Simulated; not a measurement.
# TaTi (Cmmm): reference runs

Reference runs on TaTi: the cell as given and a disturbed copy.

Program: an electronic-structure code. These are calculated values, not measurements. Logs are shortened: lines on timing, memory, paths and dates and some standing lists are left out, and cuts for length are marked.

### Step 1. Starting point

The structure is orthorhombic, space group Cmmm (No. 65). The conventional cell has a = 3.266 Å, b = 4.595 Å, c = 4.684 Å, α = 90.00°, β = 90.00°, γ = 90.00°. Ta (site symmetry mmm) is surrounded by 4 Ta at 2.82 Å and 4 Ti at 2.86 Å. Ti (site symmetry mmm) has 4 Ti at 2.82 Å and 4 Ta at 2.86 Å as nearest neighbours.

The cell comes from a database or a generator and needn't be the stable form of this composition.

### Step 2. Single point, PBEsol

Contents of input.yaml:

```yaml
crystal:
  lattice:
    - [1.632875675, -2.29749265, 0.0]
    - [1.632875675, 2.29749265, 0.0]
    - [0.0, 0.0, 4.68412869]
  atoms:
    - { symbol: Ta, position: [0.0, 0.0, 0.0] }
    - { symbol: Ti, position: [0.5, 0.5, 0.5] }
hamiltonian:
  xc: pbesol
  pseudopotentials: { kind: paw }
kpoints:
  mp_grid: { grid: [10, 10, 6] }
scf:
  occupations: { method: fermi_dirac, width: 0.05 }
output:
  forces: true
  stress: true
  eigenvalues: true
```

Potentials or basis: built-in PAW.

Started as:

```console
dft run input.yaml --threads 2 --pin off --max-ram 5632MiB --backend cpu --events-out ev --progress --plain --runs-dir out
```

Output:

```text
Warning: RAYON_NUM_THREADS=2 ignored (pool sized by the plan → 2); use --threads N
Engine: dft, aarch64-unknown-linux-gnu
Pseudopotentials: kind: paw
Pseudopotential: Ta, paw, valence charge 13, recommended cutoff 420 eV (normal), Ta.paw
Pseudopotential: Ti, paw, valence charge 12, recommended cutoff 420 eV (normal), Ti.paw
Functional definition: PBEsol
  exchange = pbesol_x
  correlation = pbesol_c
Crystal: 2 atoms, lattice volume = 35.145 Å³
Basis set: ecut = 420 eV, 677 PW (Γ), exchange–correlation on 40×40×64 points (8 copies of the dense FFT grid, shifted against one another)
Bands: 17, of which v1, the nominal top of the filled ones, is band 13 counted from 1 (12 counted from 0)
Symmetry: 8 space group operations
Space group: Cmmm (ITA 65), of the structure as read, at distance tolerance 3.3e-5 Å
k-points: 124 of 600
Non-local potential: Ta, projectors of the file, l = 0: 3, l = 1: 2, l = 2: 2, l = 3: 1
Non-local potential: Ti, projectors of the file, l = 0: 3, l = 1: 2, l = 2: 3, l = 3: 1
PAW form: soft (Blöchl's): semilocal exchange-correlation on the pseudo side does not see the compensation charge
PAW frozen core: Ta, regenerated for the run's functional, and the local potential with it (the file was generated under x = pbe(κ = 0.804, μ = 0.2195149727645171), c = pbe(β = 0.06672455060314922))
PAW frozen core: Ti, regenerated for the run's functional, and the local potential with it (the file was generated under x = pbe(κ = 0.804, μ = 0.2195149727645171), c = pbe(β = 0.06672455060314922))
PAW one-centre angular grid: Ta, 590 points (default); XC on 64 Gauss nodes
PAW one-centre angular grid: Ti, 590 points (default); XC on 64 Gauss nodes
Initial density: superposition of atomic densities (neutral atoms: chi_scale 0, normalization atom), corrected by the library's trained network
Initial wavefunctions: pseudopotential atomic-orbital guess
Functional: x = pbesol(κ = 0.804, μ = 0.12345679012345678), c = pbesol(β = 0.046)
SCF iter   1: F=—  HF=-12280.286077 eV  |F-HF|=—  |Δ(HF+E_count)|=         —  Δρ=1.26e-2  dr2=1.36e-1  ethr=1.77e-3  ⟨swp⟩=4.7  Hψ=8811  notcnv=0
preconditioner: auto → none  [metal: Δε(μ)=0.004 eV  Ē_g=3.986 eV  σ=0.050 eV  W_gap=0.02  n_scr=6 (ndim 8)  ℏωp=18.8 eV  f_vac=0.000  D(μ)=3.84/eV (n_scr^D=42)  sad-step TF]
SCF iter   2: F=—  HF=-12280.283243 eV  |F-HF|=—  |Δ(HF+E_count)|=   2.83e-3  Δρ=1.03e-2  dr2=9.52e-2  ethr=5.44e-4  ⟨swp⟩=1.1  Hψ=3107  notcnv=0
SCF iter   3: F=—  HF=-12280.276369 eV  |F-HF|=—  |Δ(HF+E_count)|=   6.87e-3  Δρ=2.18e-3  dr2=1.95e-3  ethr=3.81e-4  ⟨swp⟩=2.0  Hψ=2642  notcnv=0
SCF iter   4: F=—  HF=-12280.276191 eV  |F-HF|=—  |Δ(HF+E_count)|=   1.78e-4  Δρ=5.46e-4  dr2=8.68e-5  ethr=7.80e-6  ⟨swp⟩=2.4  Hψ=3298  notcnv=0
SCF iter   5: F=—  HF=-12280.276170 eV  |F-HF|=—  |Δ(HF+E_count)|=   2.07e-5  Δρ=1.11e-4  dr2=1.32e-5  ethr=3.47e-7  ⟨swp⟩=2.2  Hψ=2933  notcnv=0
SCF iter   6: F=—  HF=-12280.276169 eV  |F-HF|=—  |Δ(HF+E_count)|=   1.24e-6  Δρ=2.44e-5  dr2=3.13e-7  ethr=5.28e-8  ⟨swp⟩=1.2  Hψ=2139  notcnv=0
SCF iter   7: F=-12280.276169 eV  HF=-12280.276169 eV  |F-HF|=1.22e-8  |Δ(HF+E_count)|=   7.48e-8  Δρ=6.65e-6  dr2=1.68e-8  ethr=4.00e-10  ⟨swp⟩=5.1  Hψ=8332  notcnv=0
SCF 1 converged in 7 iterations: F = -12280.276169 eV  dr2 = 1.68e-8
SCF converged after 7 iterations
Free energy (F): -12280.276169 eV
Harris-Foulkes:  -12280.276169 eV  (|F-HF|=1.22e-8)
Internal energy: -12280.242065 eV  (E = F + TS)
E sigma→0 (E₀):  -12280.259117 eV
Entropy (-TS):   -0.034104 eV (-17.052 meV/atom)
Fermi energy:    15.893829 eV
--- Per-component energies (eV) ---
  E_band       = -261.052882
  E_kinetic    = 638.273309
  E_local      = -1356.668126  (includes V_loc(G=0)·N_el)
  E_nonlocal   = 26.953430
  E_hartree    = 520.442975
  E_xc         = -313.468125
  E_vxc        = -325.055317  (∫ρ·V_xc dr)
  E_paw        = -9294.915440  (= ΣΔE_a)
  E_vpaw       = -285.443174  (= ΣTr[D̂ρ^β])
  E_aug_tail   = 0.000264  (compensation charges beyond the density's cutoff)
  E_ewald      = -2501.213383
  E_core_change = 0.353031  (= ΣΔE_core)
  E_smearing   = -0.034104  (= −TS)
  E_closure    = -0.000000  (closes the sum)
  Σ components = -12280.276169   (vs F -12280.276169, Δ=0.00e0)
--- Forces (eV/Å), atoms counted from 1 ---
  atom   1  Ta    -0.00000000     0.00000000     0.00000000
  atom   2  Ti     0.00000000    -0.00000000     0.00000000
  max |Σ_I F_I| component: 1.41e-29 eV/Å
--- Stress (GPa, compression-positive) ---
       -4.470503       0.000000       0.000000
        0.000000      -3.243107      -0.000000
        0.000000      -0.000000      -5.272123
  P = ⅓ Tr σ = -4.3286 GPa (-43.286 kbar)
--- Band table (eV; the first three rows and the last of 124) ---
  k-point 0: bands = ["-51.1168", "-40.2880", "-17.8898", "-17.2698", "-17.0259", "-16.4767", "-16.4038", "-16.3443", "8.8281", "12.4598", "14.8210", "16.6904", "16.7485", "16.9152", "17.1217", "18.6575", "18.7716"]
  k-point 1: bands = ["-51.1168", "-40.2883", "-17.8570", "-17.2649", "-17.0259", "-16.5159", "-16.4095", "-16.3443", "9.0637", "12.4314", "14.9045", "16.5657", "16.5929", "16.7101", "17.1289", "18.5976", "18.7634"]
  k-point 2: bands = ["-51.1167", "-40.2887", "-17.7851", "-17.2551", "-17.0259", "-16.6008", "-16.4211", "-16.3443", "9.6695", "12.1981", "15.1200", "15.8970", "16.2697", "16.4688", "17.7223", "18.4339", "18.7477"]
  k-point 123: bands = ["-50.9953", "-40.1702", "-18.1601", "-17.7221", "-17.5351", "-16.9326", "-16.6712", "-16.5331", "12.7863", "13.8831", "14.3325", "14.9871", "17.0881", "17.0885", "17.6226", "17.8973", "20.0348"]
```

It took 2.4 s on 2 threads of Arm Neoverse V1, shared host; peak memory 0.36 GiB.

What came out:

- Free energy: -12280.2762 eV
- Pressure: -4.3 GPa
- Band gap on the k mesh: none (metal or under the smearing width)

Stress tensor (GPa, compression positive):
```
-4.47  0.00  0.00
 0.00 -3.24  0.00
 0.00  0.00 -5.27
```

Caveat: the PAW data sets come from PBE, with cores solved anew for the run's functional, which leaves a small shift of forces and pressure. Spin-orbit coupling is left out, which matters for the levels of Ta.

### Step 3. Single point, PBEsol (atoms moved at random, drawn with an rms of 0.05 Å)

Edit input.yaml of step 2 so:

```diff
@@ -6,4 +6,4 @@
   atoms:
-    - { symbol: Ta, position: [0.0, 0.0, 0.0] }
-    - { symbol: Ti, position: [0.5, 0.5, 0.5] }
+    - { symbol: Ta, position: [0.01384, -0.000549, -0.000349] }
+    - { symbol: Ti, position: [0.504997, 0.502969, 0.500844] }
 hamiltonian:
@@ -19 +19,5 @@
   eigenvalues: true
+  write_density: true
+  write_potential: true
+  elf: true
+  volumetric_format: npy
```

Potentials or basis: built-in PAW.

Started as:

```console
dft run input.yaml --threads 2 --pin off --max-ram 5632MiB --backend cpu --events-out ev --progress --plain --runs-dir out
```

Wall time 12 s (2 threads of Arm Neoverse V1, shared host); peak memory 0.48 GiB.

Results (log left out):

- Free energy: -12280.2760 eV
- Pressure: -4.3 GPa
- Largest force: 0.034 eV/Å
- Band gap on the k mesh: none (metal or under the smearing width)

Forces on the atoms (eV/Å):
```
Ta  -0.032 -0.001  0.010
Ti   0.032  0.001 -0.010
```

Stress tensor (GPa, compression positive):
```
-4.46  0.01 -0.01
 0.01 -3.22  0.00
-0.01  0.00 -5.29
```

Levels at points of the mesh, in eV from the Fermi level:
| k point | band 10 | band 11 | band 12 | band 13 | band 14 | band 15 |
| --- | --- | --- | --- | --- | --- | --- |
| (0.00, 0.00, 0.00) | -3.43 | -1.07 | 0.79 | 0.85 | 1.02 | 1.23 |
| (0.00, 0.00, -0.50) | -4.01 | -0.61 | -0.19 | 0.17 | 0.37 | 2.39 |
| (0.00, -0.50, 0.00) | -1.64 | -1.63 | -0.71 | -0.56 | 0.08 | 2.54 |
| (0.00, -0.50, -0.50) | -3.38 | -1.19 | -0.62 | 1.20 | 1.63 | 2.78 |
| (-0.50, 0.00, 0.00) | -1.64 | -1.63 | -0.71 | -0.55 | 0.08 | 2.54 |
| (-0.50, 0.00, -0.50) | -3.38 | -1.19 | -0.62 | 1.20 | 1.63 | 2.79 |
| (-0.50, -0.50, 0.00) | -2.99 | -2.65 | -0.85 | 1.50 | 3.01 | 3.63 |
| (-0.50, -0.50, -0.50) | -2.02 | -1.56 | -0.91 | 1.17 | 1.21 | 1.73 |

Caveat: the PAW data sets come from PBE, with cores solved anew for the run's functional, which leaves a small shift of forces and pressure.
